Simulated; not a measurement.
A relaxed cell of Nb2B3 is given with its symmetry left out. The cell was found from a structure generator's guess, not taken from experiment.

Level of theory: DFT PBE, scalar-relativistic, plane waves, PAW. Cutoff 420 eV, Γ-centred mesh, Gaussian smearing, no spin polarisation.

```
Nb B
1.0
     5.27649    0.00000    0.00000
    -2.63824    4.56957    0.00000
     0.00000    0.00000    3.35841
Nb B
2 3
Cartesian
  0.0000 3.0464 1.6792
  2.6382 1.5232 1.6792
  2.6382 0.0000 0.0000
  -1.3191 2.2848 0.0000
  1.3191 2.2848 0.0000
```

The zero of energy is the elements' standard structures at the same level; no fitted shifts are applied.

**Question.** What space group does it have?

**Answer.** P6/mmm (No. 191). Conventional cell: a = 5.276 Å, c = 3.358 Å. Nb is surrounded by 6 B at 2.27 Å; B is surrounded by 4 Nb at 2.27 Å and 4 B at 2.64 Å.

**Question.** How far does it lie from the elements in energy?

**Answer.** +0.38 eV/atom. It can't be a ground state, since the elements alone are lower.

**Question.** Is it a metal?

**Answer.** Yes, bands cross the Fermi level on the 12×12×12 mesh.

The last run used a 12×12×12 mesh for its 5-atom cell and Gaussian smearing of 0.10 eV. A structure relaxed within its symmetry needn't be a true minimum. Another cell of Nb2B3 relaxed alike, in Cmcm (a Materials Project cell), lies 1.17 eV/atom lower, so this cell isn't the stable form at this level.

Wall times, where recorded: PBE single point (2 runs, 5 atoms), 1.5 to 9.9 s each; PBE cell relaxation (4 runs, 5 to 10 atoms), 11 s to 7.2 min each. They ran on one thread of Arm Neoverse V2. Launch command: `dft run input.yaml --threads 1 --pin off --max-ram 2560MiB --backend cpu --events-out ev --progress --plain --runs-dir out`. This isn't a like-for-like benchmark. The hosts were shared, so the times are rough. The program was a development build.
